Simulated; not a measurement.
**LaNbO4**

**What was measured.** A cell as deposited of tetragonal LaNbO4 (space group I4_1/a), temperature not stated, from the Crystallography Open Database (1983), has a, c = 5.400, 11.666 Å and 14.18 Å³/atom.

The computed numbers are results of PBE, scalar-relativistic (no spin polarisation) in a plane-wave PAW code at 420 eV, 6×6×6 k-mesh, Gaussian smearing of 0.05 eV; PAW files: the program's generated set soft_2.

```cif
data_structure
_symmetry_space_group_name_H-M 'I4_1/a:1'
_symmetry_Int_Tables_number 88
_cell_length_a 5.4323
_cell_length_b 5.4323
_cell_length_c 11.7398
_cell_angle_alpha 90.000
_cell_angle_beta 90.000
_cell_angle_gamma 90.000
_cell_volume 346.44
loop_
_atom_site_label
_atom_site_type_symbol
_atom_site_symmetry_multiplicity
_atom_site_Wyckoff_symbol
_atom_site_fract_x
_atom_site_fract_y
_atom_site_fract_z
_atom_site_occupancy
La1 La 4 b 0.00000 0.00000 0.50000 1
Nb1 Nb 4 a 0.50000 0.50000 0.50000 1
O1 O 16 f 0.25435 0.34207 0.58478 1
```

The chain of runs began from a cell as deposited in COD, expanded in volume.

The cell above was scaled in volume, and shape and atoms were relaxed at each volume within its symmetry. Energies are counted from the cell above.

The cell is relaxed to zero pressure at this level.

| V (Å³/atom) | ΔE (meV/atom) | P (GPa) | gap on the mesh (eV) |
| --- | --- | --- | --- |
| 13.64 | 16.1 | 6.7 | 4.16 |
| 13.86 | 8.3 | 4.8 | 4.17 |
| 14.15 | 2.0 | 2.3 | 4.17 |
| 14.43 | 0.0 | 0.0 | 4.15 |
| 14.72 | 1.9 | -2.1 | 4.14 |
| 15.01 | 7.4 | -4.0 | 4.12 |
| 15.45 | 21.6 | -6.5 | 4.08 |
| 15.88 | 42.0 | -8.6 | 4.02 |

Problem. What do the points give for the equilibrium volume, the bulk modulus and its pressure derivative (third-order Birch–Murnaghan)?

Solution. V0 = 14.43 Å³/atom, B0 = 108 GPa, B0′ = 3.7.

B0·V0 = 108.2 GPa × 14.43 Å³ = 9.75 eV/atom sets the scale: near the minimum ΔE ≈ ½ B0 V0 x², with x = V/V0 − 1, and a pressure of 1.1 GPa squeezes the volume by about 1 %. At the ends of the curve: x = −5.5 % predicts 14.7 meV/atom and the run gives 16.1; x = +10.0 % predicts 48.8 meV/atom and the run gives 42.0. Compression costs more and expansion less than the parabola says, since the crystal stiffens as it shrinks; B0′ measures that.

**Against experiment.** PBE gives 5.432, 11.740 Å and 14.43 Å³/atom, +1.8 % in volume (+0.6 % in length) from the database's cell. PBE usually overestimates volumes by a few per cent.

Semilocal functionals underestimate band gaps, commonly by a third or more. These numbers lack spin–orbit coupling.

Wall time of the runs with 12 atoms in the input, where recorded: PBE fixed-volume relaxation (7 runs), 51 to 76 s each; PBE single point, 69 s. They ran on 4 threads of Arm Neoverse V1. Launch command: `dft run input.yaml --threads 4 --pin off --max-ram 8192MiB --backend cpu --events-out ev --progress --plain --runs-dir out`. The times give a sense of scale, and aren't a controlled comparison. The hosts were shared, and the program was a development build.
